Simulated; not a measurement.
A 6-atom cell of HgI2 started from a crystallographic database at its r2SCAN+rVV10 geometry, run at 4 levels of theory. No spin polarisation and no zero-point or thermal motion.

The LDA input:
```yaml
crystal:
  lattice:
    - [2.2968520991, -3.7218198721, 0.0]
    - [2.2968520991, 3.7218198721, 0.0]
    - [0.0, 0.0, 13.7722822868]
  atoms:
    - { symbol: Hg, position: [0.3471378228, 0.6528621772, 0.996007368] }
    - { symbol: Hg, position: [0.6528621772, 0.3471378228, 0.496007368] }
    - { symbol: I, position: [0.0884390709, 0.9115609291, 0.8625348888] }
    - { symbol: I, position: [0.9115609291, 0.0884390709, 0.3625348888] }
    - { symbol: I, position: [0.6050364916, 0.3949635084, 0.1296577432] }
    - { symbol: I, position: [0.3949635084, 0.6050364916, 0.6296577432] }
kpoints:
  mp_grid: { grid: [6, 6, 2] }
  band_path:
    path:
      - [0.0, 0.0, 0.0]
      - [0.5, -0.5, 0.0]
      - [0.654787193, -0.345212807, 0.0]
      - [0.345212807, 0.345212807, 0.0]
      - [0.0, 0.0, -0.5]
      - [0.345212807, 0.345212807, -0.5]
      - [0.654787193, -0.345212807, -0.5]
      - [0.5, -0.5, -0.5]
      - [0.5, 0.0, 0.0]
      - [0.0, 0.0, 0.333333]
    npoints: 1
hamiltonian:
  xc: lda
scf:
  occupations: { method: fixed }
  n_extra_bands: 5
output:
  forces: true
  stress: true
  eigenvalues: true
  write_density: true
  write_potential: true
  elf: true
  volumetric_format: npy
```

Main results, then, where recorded, the levels near the gap in eV from the Fermi energy (columns number the bands from 0), one row a point of the path (Γ, Y, C₀, Σ₀, Z, A₀, E₀, T, S, Γ–Z (0.67)):
```
Crystal: 6 atoms, lattice volume = 235.464 Å³
Symmetry: 4 space group operations
Space group: Cmc21 (ITA 36)
```
```
Basis set: ecut = 420 eV, 4609 PW (Γ)
k-points: 26 of 72
SCF 1 converged in 7 iterations: F = -56469.597381 eV  dr2 = 5.89e-8
Free energy (F): -56469.597381 eV
Fermi energy:    5.271564 eV
--- Forces (eV/Å), atoms counted from 1 ---
  atom   1  Hg      0.00000      0.00216      0.00330
  atom   2  Hg      0.00000    -0.00216      0.00330
  atom   3  I       0.00000    -0.11187      0.19546
  atom   4  I       0.00000      0.11187      0.19546
  atom   5  I       0.00000      0.06652    -0.19880
  atom   6  I       0.00000    -0.06652    -0.19880
--- Stress (GPa, compression-positive) ---
       -1.050336       0.000000       0.000000
        0.000000      -1.849396       0.000000
        0.000000       0.000000      -2.061335
  P = ⅓ Tr σ = -1.6537 GPa (-16.537 kbar)
```
```tsv
band_49	band_50	band_51	band_52	band_53	band_54	band_55	band_56
-0.184	-0.171	-0.135	-0.089	-0.071	1.844	3.043	4.012
-1.190	-0.673	-0.412	-0.229	-0.183	1.702	1.997	4.583
-1.630	-1.005	-0.817	-0.788	-0.040	2.125	2.468	4.920
-1.630	-1.005	-0.817	-0.788	-0.040	2.125	2.468	4.920
-0.316	-0.151	-0.151	0.000	0.000	2.465	2.465	4.088
-1.811	-0.833	-0.833	-0.382	-0.382	2.239	2.239	5.037
-1.811	-0.833	-0.833	-0.382	-0.382	2.239	2.239	5.037
-1.403	-0.492	-0.492	-0.390	-0.390	1.990	1.990	4.645
-0.747	-0.547	-0.541	-0.337	-0.296	1.978	2.366	3.942
-0.305	-0.160	-0.142	-0.038	0.017	2.169	2.750	4.052
```

LDA gives an indirect gap of 1.69 eV, from Γ–Z (0.67 of the way from Γ) to Y; the least direct gap is 1.89 eV at Y.

HSE06. Against the first input these blocks differ (the band path and keys that only write files left aside):
```yaml
kpoints:
  mp_grid: { grid: [4, 4, 2] }
hamiltonian:
  xc: hse06
```

```
Basis set: ecut = 420 eV, 4609 PW (Γ)
k-points: 14 of 32
SCF 1 stopped early in 3 iterations: F = -57680.142683 eV  dr2 = 1.43e-4
Exchange kernel: α = 0.2500, screened, ω = 0.2079 Å⁻¹, Wigner–Seitz truncation, v(0) = 1042.0964 eV·Å³, q-mesh 4×4×2
SCF 2 stopped early in 7 iterations: F = -57705.706107 eV  dr2 = 6.65e-6
hybrid outer 1: dexx = +2.846e-2 eV, tail = 1.19e-4 eV
SCF 3 converged in 5 iterations: F = -57705.705943 eV  dr2 = 6.70e-10
hybrid outer 2: dexx = +1.712e-6 eV, tail = 7.45e-8 eV, Δε = 2.81e-3 eV, ΔF = 9.81e-3 eV/Å
SCF 4 converged in 2 iterations: F = -57705.705944 eV  dr2 = 3.88e-10
hybrid outer 3: dexx = +1.341e-9 eV, tail = 8.97e-10 eV, Δε = 2.31e-4 eV, ΔF = 1.79e-4 eV/Å
Free energy (F): -57705.705944 eV
Fermi energy:    4.927671 eV
--- Forces (eV/Å), atoms counted from 1 ---
  atom   1  Hg      0.00000      0.00251      0.00026
  atom   2  Hg      0.00000    -0.00251      0.00026
  atom   3  I       0.00000    -0.08521      0.09345
  atom   4  I       0.00000      0.08521      0.09345
  atom   5  I       0.00000      0.08203    -0.09371
  atom   6  I       0.00000    -0.08203    -0.09371
--- Stress (GPa, compression-positive) ---
        1.286538       0.000000       0.000000
        0.000000       0.825965       0.000000
        0.000000       0.000000       0.619499
  P = ⅓ Tr σ = 0.9107 GPa (9.107 kbar)
```
```tsv
band_49	band_50	band_51	band_52	band_53	band_54	band_55	band_56
-0.240	-0.225	-0.220	-0.098	-0.028	2.988	4.192	5.123
-1.304	-0.785	-0.426	-0.274	-0.252	2.738	3.050	5.700
-1.731	-1.105	-0.873	-0.869	-0.061	3.187	3.554	6.027
-1.731	-1.105	-0.873	-0.869	-0.061	3.187	3.554	6.027
-0.402	-0.232	-0.232	0.000	0.000	3.596	3.596	5.216
-1.940	-0.919	-0.919	-0.417	-0.417	3.314	3.314	6.146
-1.940	-0.919	-0.919	-0.417	-0.417	3.314	3.314	6.146
-1.535	-0.487	-0.487	-0.484	-0.484	3.011	3.011	5.759
-0.802	-0.616	-0.612	-0.400	-0.339	3.061	3.461	5.025
-0.397	-0.236	-0.229	-0.042	0.022	3.300	3.889	5.171
```

With HSE06 the valence top lies at Γ–Z (0.67 of the way from Γ) and the conduction bottom at Y, 2.72 eV higher; the smallest vertical gap, at Y, is 2.99 eV. With the atoms held, the mean pressure is +0.9 GPa (compression positive). The stress of a hybrid is loosely converged here.

DDH-PBE0. Against the first input these blocks differ (the band path and keys that only write files left aside):
```yaml
crystal:
  host: atoms
kpoints:
  mp_grid: { grid: [4, 4, 2] }
hamiltonian:
  xc:
    exchange: pbe
    correlation: pbe
    exx: { coeff: inverse_dielectric }
```

```
ε∞ on k-mesh 4×4×2 of a primitive cell: xx 4.5492, yy 6.1528, zz 5.8921; 3/Tr ε∞, of that cell with its empty space = 0.1807862062519486
Basis set: ecut = 420 eV, 4609 PW (Γ)
k-points: 14 of 32
SCF 1 stopped early in 3 iterations: F = -57680.141994 eV  dr2 = 1.15e-4
Exchange kernel: α = 0.1808, full range, Wigner–Seitz truncation, v(0) = 12860.3283 eV·Å³, q-mesh 4×4×2
SCF 2 stopped early in 7 iterations: F = -57691.797763 eV  dr2 = 1.67e-6
hybrid outer 1: dexx = +1.680e-2 eV, tail = 4.59e-5 eV
SCF 3 converged in 4 iterations: F = -57691.797712 eV  dr2 = 1.11e-9
hybrid outer 2: dexx = +6.316e-7 eV, tail = 2.11e-8 eV, Δε = 1.63e-3 eV, ΔF = 5.64e-3 eV/Å
Free energy (F): -57691.797712 eV
Fermi energy:    4.851689 eV
--- Forces (eV/Å), atoms counted from 1 ---
  atom   1  Hg      0.00000      0.00262      0.00014
  atom   2  Hg      0.00000    -0.00262      0.00014
  atom   3  I       0.00000    -0.05000      0.04046
  atom   4  I       0.00000      0.05000      0.04046
  atom   5  I       0.00000      0.04459    -0.04064
  atom   6  I       0.00000    -0.04459    -0.04064
--- Stress (GPa, compression-positive) ---
        1.331379       0.000000       0.000000
        0.000000       1.080819       0.000000
        0.000000       0.000000       0.856903
  P = ⅓ Tr σ = 1.0897 GPa (10.897 kbar)
```
```tsv
band_49	band_50	band_51	band_52	band_53	band_54	band_55	band_56
-0.235	-0.216	-0.212	-0.099	-0.034	3.200	4.419	5.359
-1.294	-0.770	-0.423	-0.261	-0.247	2.981	3.292	5.938
-1.723	-1.095	-0.869	-0.857	-0.057	3.426	3.795	6.266
-1.723	-1.095	-0.869	-0.857	-0.057	3.426	3.795	6.266
-0.393	-0.222	-0.222	0.000	0.000	3.818	3.818	5.450
-1.930	-0.905	-0.905	-0.415	-0.415	3.553	3.553	6.387
-1.930	-0.905	-0.905	-0.415	-0.415	3.553	3.553	6.387
-1.521	-0.486	-0.486	-0.474	-0.474	3.257	3.257	5.998
-0.795	-0.606	-0.603	-0.392	-0.333	3.291	3.694	5.267
-0.385	-0.228	-0.217	-0.043	0.022	3.517	4.114	5.406
```

The DDH-PBE0 gap is indirect, 2.96 eV (Γ–Z (0.67 of the way from Γ) to Y), below the direct gap of 3.23 eV at Y. With the atoms held, the mean pressure is +1.1 GPa (compression positive). The stress of a hybrid is loosely converged here.

Question: In the first input these blocks are replaced (the band path and keys that only write files left aside):
```yaml
kpoints:
  mp_grid: { grid: [4, 4, 2] }
hamiltonian:
  xc: pbe0
```
What comes out?

Answer:
```
Basis set: ecut = 420 eV, 4609 PW (Γ)
k-points: 14 of 32
SCF 1 stopped early in 3 iterations: F = -57680.142456 eV  dr2 = 1.44e-4
Exchange kernel: α = 0.2500, full range, Wigner–Seitz truncation, v(0) = 12860.3283 eV·Å³, q-mesh 4×4×2
SCF 2 stopped early in 7 iterations: F = -57696.328647 eV  dr2 = 8.35e-6
hybrid outer 1: dexx = +4.312e-2 eV, tail = 1.69e-4 eV
SCF 3 converged in 6 iterations: F = -57696.328527 eV  dr2 = 9.93e-10
hybrid outer 2: dexx = +3.943e-6 eV, tail = 1.36e-7 eV, Δε = 3.46e-3 eV, ΔF = 1.25e-2 eV/Å
SCF 4 converged in 2 iterations: F = -57696.328528 eV  dr2 = 9.86e-10
hybrid outer 3: dexx = +3.416e-9 eV, tail = 2.18e-9 eV, Δε = 2.63e-4 eV, ΔF = 3.89e-4 eV/Å
Free energy (F): -57696.328528 eV
Fermi energy:    4.570936 eV
--- Forces (eV/Å), atoms counted from 1 ---
  atom   1  Hg      0.00000      0.00244    -0.00060
  atom   2  Hg      0.00000    -0.00244    -0.00060
  atom   3  I       0.00000    -0.08868      0.10229
  atom   4  I       0.00000      0.08868      0.10229
  atom   5  I       0.00000      0.08804    -0.10171
  atom   6  I       0.00000    -0.08804    -0.10171
--- Stress (GPa, compression-positive) ---
        1.231368       0.000000       0.000000
        0.000000       0.754204       0.000000
        0.000000       0.000000       0.566473
  P = ⅓ Tr σ = 0.8507 GPa (8.507 kbar)
```
```tsv
band_49	band_50	band_51	band_52	band_53	band_54	band_55	band_56
-0.253	-0.235	-0.227	-0.103	-0.027	3.665	4.912	5.805
-1.336	-0.806	-0.435	-0.285	-0.256	3.435	3.755	6.389
-1.767	-1.135	-0.896	-0.888	-0.064	3.895	4.276	6.725
-1.767	-1.135	-0.896	-0.888	-0.064	3.895	4.276	6.725
-0.418	-0.244	-0.244	0.000	0.000	4.293	4.293	5.900
-1.985	-0.936	-0.936	-0.431	-0.431	4.025	4.025	6.851
-1.985	-0.936	-0.936	-0.431	-0.431	4.025	4.025	6.851
-1.570	-0.502	-0.502	-0.494	-0.494	3.715	3.715	6.447
-0.818	-0.632	-0.626	-0.412	-0.348	3.756	4.168	5.711
-0.410	-0.248	-0.239	-0.044	0.024	3.986	4.597	5.853
```
With PBE0 the valence top lies at Γ–Z (0.67 of the way from Γ) and the conduction bottom at Y, 3.41 eV higher; the smallest vertical gap, at Y, is 3.69 eV. With the atoms held, the mean pressure is +0.9 GPa (compression positive). The stress of a hybrid is loosely converged here.

Small level splittings and stresses of the hybrids carry the error of their coarser meshes.

Totals of different functionals can't be compared.

Spin-orbit coupling is left out; in compounds of Pb, Bi, Tl or Hg it can lower a gap by up to about 1 eV, split its edges or invert the bands.

The meshes of the hybrids are coarse, so their gaps aren't converged to the digits shown.

Run times: 5 of the runs behind this (inputs of 6 atoms) needed 20 s to 5.9 min of wall time each (median 68 s), on 2 threads (processor not recorded). Among them: LDA single point, 20 s; PBE band structure, 42 s; r2SCAN+rVV10 relaxation, 4.6 min. Launch command: `dft run input.yaml --threads 2 --pin off --max-ram 29491MiB --backend cpu --events-out ev --progress --plain --runs-dir out`. The times give a sense of scale, and aren't a controlled comparison. The program was a development build.
